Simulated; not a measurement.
A run of the program is set up as follows.

File input.yaml:

```yaml
crystal:
  lattice:
    - [-1.47266412, 1.47266412, 5.91195787]
    - [1.47266412, -1.47266412, 5.91195787]
    - [1.47266412, 1.47266412, -5.91195787]
  atoms:
    - { symbol: Ag, position: [0.0, 0.0, 0.0] }
    - { symbol: Ti, position: [0.67151062, 0.67151062, 0.0] }
    - { symbol: Ti, position: [0.32848938, 0.32848938, 0.0] }
hamiltonian:
  xc: blyp
  pseudopotentials: { kind: paw }
kpoints:
  mp_grid: { grid: [13, 13, 13] }
scf:
  occupations: { method: fermi_dirac, width: 0.05 }
output:
  forces: true
  stress: true
  eigenvalues: true
relax:
  f_tol: 0.01
  max_steps: 40
  cell: { stress_tol: 0.05 }
```

Potentials or basis: built-in PAW.

Run with:

```sh
$ dft run input.yaml --threads 2 --pin off --max-ram 5632MiB --backend cpu --events-out ev --progress --plain --runs-dir out
```

Q: Predict the band gap on the k mesh.

A: None (metal or under the smearing width).

Q: Estimate the relaxed volume.

A: 18.09 Å³/atom.

Final structure:
```cif
data_structure
_symmetry_space_group_name_H-M 'P 1'
_symmetry_Int_Tables_number 1
_cell_length_a 6.5192
_cell_length_b 6.5192
_cell_length_c 6.5192
_cell_angle_alpha 153.707
_cell_angle_beta 153.707
_cell_angle_gamma 37.526
_cell_volume 54.28
loop_
_atom_site_label
_atom_site_type_symbol
_atom_site_fract_x
_atom_site_fract_y
_atom_site_fract_z
_atom_site_occupancy
Ag1 Ag 0.00000 0.00000 0.00000 1
Ti1 Ti 0.67431 0.67431 0.00000 1
Ti2 Ti 0.32569 0.32569 0.00000 1
```

Caveat: the PAW data sets come from PBE, with cores solved anew for the run's functional, which leaves a small shift of forces and pressure.

The BLYP cell relaxation behind this (3 atoms in its input) took 2.2 min on 2 threads of Intel Xeon at 2.5 GHz (Skylake/Cascade Lake), with a peak memory of 0.55 GiB. The host was shared, and the program was a development build.
